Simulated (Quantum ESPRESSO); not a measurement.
The system is AgBr.

```
Ag Br
1.0
     3.60407    0.00000    0.00000
     0.00000    3.60407    0.00000
     0.00000    0.00000    3.60407
Ag Br
1 1
Direct
  0.00000 0.00000 0.00000
  0.50000 0.50000 0.50000
```

Measurements of this composition are mostly on another form, of space group No. 225.

```yaml
Program: Quantum ESPRESSO 7.5
Task: single point
Functional: PBE
Potentials_or_basis: SSSP 1.3 efficiency PBE
Cutoff: 816 eV
Density_cutoff: 5987 eV
k_mesh: 7 × 7 × 7
Occupations: fermi-dirac, width 0.05 eV
Spin: no spin polarisation
```

On this cell: pressure -0.3 GPa; band gap on the k mesh 0.18 eV, indirect (least direct gap 1.40 eV).

The same run follows on a disturbed copy (atoms moved at random, drawn with an rms of 0.05 Å):

```
CELL_PARAMETERS angstrom
3.60407 0.00000 0.00000
0.00000 3.60407 0.00000
0.00000 0.00000 3.60407
ATOMIC_POSITIONS crystal
Ag 0.01187 0.00423 0.01404
Br 0.48701 0.50496 0.48911
```

Question: What does the disturbed cell give?

Answer: The energy moves by -0.1 meV/atom; pressure -0.1 GPa; band gap on the k mesh 0.19 eV, indirect (least direct gap 1.38 eV).

Stress tensor (GPa, compression positive):
```
-0.12  0.00  0.09
 0.00 -0.09  0.00
 0.09  0.00 -0.12
```

Caveats: an odd mesh through Γ misses points on the zone boundary, where band edges often lie.

Of two timed runs behind this (PBE single point; inputs of 2 atoms), the shorter needed 9.3 s of wall time and the longer 42 s, on one thread of AMD EPYC 9R45 (Zen 5). Launch command of the longer: `OMP_NUM_THREADS=1 pw.x -in pw.in > pw.out`. The hosts were shared with other jobs, which can slow a run.
